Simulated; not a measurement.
# BN with Sc replacing B — gradients around a point defect

Defect: Sc replacing B, neutral cell, 48 atoms; a supercell of BN (space group Fmm2) built from a computed structure from the Materials Project (it need not be an observed phase), with the ions relaxed around the defect (PBE).

```
CELL_PARAMETERS angstrom
0.00000 6.99063 4.33218
3.75490 0.00000 6.49827
5.00653 13.98126 0.00000
ATOMIC_POSITIONS crystal
Sc 0.02125 0.94602 0.32941
B 0.05185 0.02211 0.48483
B 0.93858 0.98512 0.76317
B 0.04423 0.02570 0.97917
B 0.93976 0.31923 0.26510
B 0.04989 0.35573 0.48144
B 0.95015 0.31097 0.76417
B 0.04655 0.35732 0.97986
B 0.95438 0.63840 0.27418
B 0.05031 0.68582 0.48278
B 0.93849 0.65187 0.76323
B 0.04688 0.69086 0.97999
B 0.54828 0.02491 0.22934
B 0.45195 0.97128 0.51985
B 0.54186 0.02625 0.73068
B 0.46434 0.96916 0.01760
B 0.54854 0.35580 0.22946
B 0.43802 0.32101 0.51372
B 0.54529 0.35813 0.73109
B 0.45232 0.30936 0.01984
B 0.55591 0.68544 0.23050
B 0.43433 0.65501 0.51018
B 0.54574 0.69090 0.73052
B 0.47165 0.63288 0.01940
N 0.28623 0.19709 0.10277
N 0.38022 0.24603 0.31375
N 0.28406 0.19945 0.59858
N 0.37813 0.24758 0.81231
N 0.29488 0.52567 0.10631
N 0.38055 0.57952 0.31397
N 0.26178 0.54761 0.59467
N 0.37803 0.58088 0.81286
N 0.34901 0.83488 0.09793
N 0.37926 0.91270 0.31407
N 0.26507 0.87662 0.59562
N 0.37741 0.91470 0.81214
N 0.87822 0.24754 0.06242
N 0.76601 0.21825 0.35309
N 0.88247 0.24483 0.56555
N 0.78114 0.20111 0.85009
N 0.88435 0.57711 0.06431
N 0.77026 0.54416 0.34391
N 0.88243 0.57731 0.56538
N 0.78504 0.53217 0.84609
N 0.87824 0.91401 0.06289
N 0.79153 0.83787 0.37472
N 0.87969 0.91388 0.56193
N 0.77584 0.87333 0.84494
```

Sites (sets of like atoms) are named by element and the number of their first atom in this list.

The defect sits at fractional position (0.0213, 0.9460, 0.3294).

All values are calculated (DFT, PBE, plane waves and PAW, scalar-relativistic, 420 eV cutoff, Γ-centred 4×3×2 k-points, Fermi–Dirac smearing 0.01 eV), not measured.

C_Q = eQV_zz/h, which is 24.18 MHz for Q = 1 b and V_zz = 10²¹ V/m²; η = (V_xx − V_yy)/V_zz.

Moments used: Q(45Sc) = -220.0 mb; Q(14N) = 20.44 mb; Q(11B) = 40.59 mb.

The last gradient column comes from a run on the pure host: its own cell of 2 atoms at the same lattice, PBE, 16×16×16 k-points, ions relaxed with PBE. Small differences can come from the two k-meshes. Its pressure is 3 GPa.

**Question.** List the sites by distance from the defect with their parameters.

**Answer.** The run is not spin-polarised.

```tsv
site	atoms alike	distance (Å)	V_zz (10²¹ V/m²)	η	C_Q (MHz)	V_zz (η) in the pure host
Sc	1	0.00	-3.26	0.30	17.3	B 2.80 (0.00)
N38	1	1.96	-4.45	0.29	-2.20	-0.22 (0.03)
N46	1	1.96	-4.19	0.24	-2.07	-0.22 (0.03)
N33	1	1.97	-4.22	0.19	-2.09	-0.22 (0.03)
N47	1	2.62	-0.27	0.33	-0.134	-0.22 (0.03)
N34	1	2.66	-0.31	0.37	-0.153	-0.22 (0.03)
B2	1	2.69	2.69	0.15	2.64	2.80 (0.00)
B5	1	2.76	2.77	0.15	2.72	2.80 (0.00)
B18	1	2.77	2.76	0.18	2.70	2.80 (0.00)
B10	1	2.83	2.75	0.15	2.70	2.80 (0.00)
B16	1	2.84	2.81	0.18	2.76	2.80 (0.00)
N30	1	2.84	-0.31	0.32	-0.155	-0.22 (0.03)
B3	1	5.23	2.81	0.02	2.76	2.80 (0.00)
N32	1	5.48	-0.37	0.19	-0.182	-0.22 (0.03)
```

The nearest sites are listed, then the nearest (where missing) and the farthest of each element: 14 of 48 sites, with |V_zz| up to 2.83 on the others.

Against the pure host, among the host's own atoms, the gradient tensor moves most on N38 at 1.96 Å, by 4.56 along its most changed direction (V_zz from -0.22 to -4.45, now along another axis); on N32, the farthest listed (5.48 Å), it moves by 0.17. On N38, N46, N33 and N34 the largest value lies along another axis than in the host, so the two V_zz can't be compared directly.

The impurity has 3 N at 1.96–1.97 Å; also 5 N at 2.62–3.10 Å. It stands 1.3 Å off the host's site.

The defect repeats with the cell of 48 atoms, so it feels its images. B3 and N32 lie about as near to a second image as to the first, so V_zz and η there (zeros too) aren't those beside a lone defect. The shape of the repeated cell lowers the symmetry of the defect's site from mm2 to 1, so η and the spread among like neighbours partly reflect the cell. The cell keeps the host's lattice, and with the defect in it the PBE pressure is 6 GPa.

Of two timed runs behind this (inputs of 2 to 48 atoms), the shorter took 17 s of wall time and the longer 14 min, on one thread of Arm Neoverse V2 or Intel Xeon 6975P-C (Granite Rapids). Launch command: `dft run input.yaml --threads 1 --pin off --max-ram 3072MiB --backend cpu --events-out ev --progress --plain --runs-dir out`. The machines were shared with other jobs. The program was a development build.
